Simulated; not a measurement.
A In4Ga8N11 cell: a crystal with N atoms taken out, relaxed.

```yaml
crystal:
  lattice:
    - [0.03986, -5.79030, 0.01698]
    - [4.98623, -2.94566, 5.41438]
    - [-5.00076, -2.87635, 5.46498]
  atoms:
    - { symbol: In, position: [0.33517, 0.99644, 0.99180] }
    - { symbol: In, position: [0.82676, 0.49890, 0.49855] }
    - { symbol: In, position: [0.96531, 0.71826, 0.76157] }
    - { symbol: In, position: [0.42257, 0.24553, 0.24166] }
    - { symbol: Ga, position: [0.33673, 0.67071, 0.32801] }
    - { symbol: Ga, position: [0.83863, 0.16506, 0.82481] }
    - { symbol: Ga, position: [0.34523, 0.32114, 0.65365] }
    - { symbol: Ga, position: [0.83812, 0.82917, 0.16799] }
    - { symbol: Ga, position: [0.91631, 0.07288, 0.41877] }
    - { symbol: Ga, position: [0.41776, 0.58837, 0.91387] }
    - { symbol: Ga, position: [0.89832, 0.41939, 0.08153] }
    - { symbol: Ga, position: [0.42170, 0.91658, 0.57575] }
    - { symbol: N, position: [0.65700, 0.36120, 0.99596] }
    - { symbol: N, position: [0.16836, 0.85697, 0.50545] }
    - { symbol: N, position: [0.66524, 0.00100, 0.36022] }
    - { symbol: N, position: [0.72187, 0.25183, 0.60855] }
    - { symbol: N, position: [0.22222, 0.75350, 0.11031] }
    - { symbol: N, position: [0.72150, 0.61223, 0.25070] }
    - { symbol: N, position: [0.22160, 0.11270, 0.74799] }
    - { symbol: N, position: [0.62463, 0.70024, 0.69977] }
    - { symbol: N, position: [0.10430, 0.19799, 0.19461] }
    - { symbol: N, position: [0.74841, 0.94561, 0.94613] }
    - { symbol: N, position: [0.24414, 0.44903, 0.44160] }
```

The calculation used DFT PBE, scalar-relativistic, plane waves, PAW.

Plane waves to 420 eV, a k mesh through Γ of 7×5×5 on the computed 23-atom cell and Gaussian smearing (0.10 eV); no spin polarisation.

Task: Describe its local order.

Result: Counting as bonded all pairs within 1.2 times the summed covalent radii, but none from a metal cation to another cation:

```tsv
atom → neighbour	mean count	mean length (Å)	spread (Å)
Ga → N	3.62	1.97	0.02
In → N	3.75	2.20	0.03
N → Ga	2.64	1.97	0.02
N → In	1.36	2.20	0.03
```

Angles between all pairs of such bonds at an atom (mean ± spread): 110 ± 1° at Ga, 108 ± 4° at In, 109 ± 5° at N.

Task: Does it have a gap?

Result: It has no gap on the mesh. Levels at Γ next to the Fermi level (eV from it): -3.06, -2.99, -2.57, -2.40, -2.24, -0.19, 0.64, 0.85, 1.14, 1.64, 2.16, 2.35. It lies 0.14 eV/atom below the elements' standard states (static lattices, no corrections for gases).

Cost: 2 runs of about 21 core-minutes in all (earlier runs that led there not counted), on Intel Xeon Processor @ 2.50GHz (Skylake/Cascade Lake) (shared hosts).